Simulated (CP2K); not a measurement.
**AlAs in CP2K: the effect of functional**

Crystal: AlAs.

```
CELL_PARAMETERS angstrom
4.00279 0.00000 0.00000
2.00140 3.46652 0.00000
2.00140 1.15551 3.26826
ATOMIC_POSITIONS crystal
As 0.75000 0.75000 0.75000
Al 0.00000 0.00000 0.00000
```

Alike in all runs:

```yaml
Program: CP2K 2026.2
Task: atomic charges
Potentials_or_basis: POTENTIAL_UZH As GTH-PBE-q5, Al GTH-PBE-q3; TZVP-MOLOPT-PBE-GTH basis
Density_cutoff: 9184 eV
k_mesh: 8 × 8 × 8
Occupations: fermi-dirac, width 0.05 eV
Spin: no spin polarisation
```

| functional | gap on the mesh (eV) | pressure (GPa) |
| --- | --- | --- |
| PBE | 1.47 | 2.9 |
| LDA | 1.27 | 2.5 |
| PBEsol | 1.29 | 2.4 |
| OLYP | 1.75 | 2.3 |
| HLE16 | ? | ? |
| PW91 | 1.48 | 2.8 |
| MS2 | 2.01 | 1.1 |

What does the run with functional HLE16 give?

gap on the mesh 2.40 eV; pressure -7.4 GPa.

Caveats: the basis of atomic orbitals isn't converged, which shifts pressures, moduli and gaps; the potentials were made for another functional, which shifts forces and pressure (some runs); the potentials were made for a functional far from this one (some runs).

A k mesh can miss the band edges.

Run times: 7 timed runs behind this (inputs of 2 atoms) took 31 to 78 s of wall time each (median 34 s), on one thread of Arm Neoverse V1. Launch command: `OMP_NUM_THREADS=1 cp2k.psmp -i alas_charges.inp -o alas_charges.out`. The hosts were shared with other jobs, which can slow a run.
